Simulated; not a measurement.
## TiAs: the effect of functional

Crystal: TiAs.

```xyz
4
Lattice="3.6555 0.0000 0.0000 -1.8277 3.1657 0.0000 0.0000 0.0000 5.9832" Properties=species:S:1:pos:R:3 pbc="T T T"
As    0.0000    2.1105    1.4958
As    1.8277    1.0552    4.4874
Ti    0.0000    0.0000    0.0000
Ti    0.0000    0.0000    2.9916
```

The cell is a database's computed one.

The cell isn't the ideal one: volume scaled by 0.98.

Alike in all runs:

| Quantity | Value |
| --- | --- |
| Program | unnamed code |
| Task | single point |
| Potentials or basis | all-electron LAPW, scalar-relativistic |
| Cutoff | 248 eV (chosen from the basis error) |
| Basis error allowed | 0.002 eV/atom |
| k mesh | 8 × 8 × 5 |
| Occupations | fermi-dirac, width 0.05 eV |
| Spin | no spin polarisation |

```tsv
functional	pressure (GPa)
LDA	-4.5
PBEsol	?
r2SCAN	2.5
```

What does the run with functional PBEsol give?

Pressure -1.1 GPa.

Cost: 3 timed runs behind this (inputs of 4 atoms) took 9.2 to 14 s of wall time each, on 2 threads of Arm Neoverse V1 or Arm Neoverse V2. The hosts were shared, and the program was a development build.
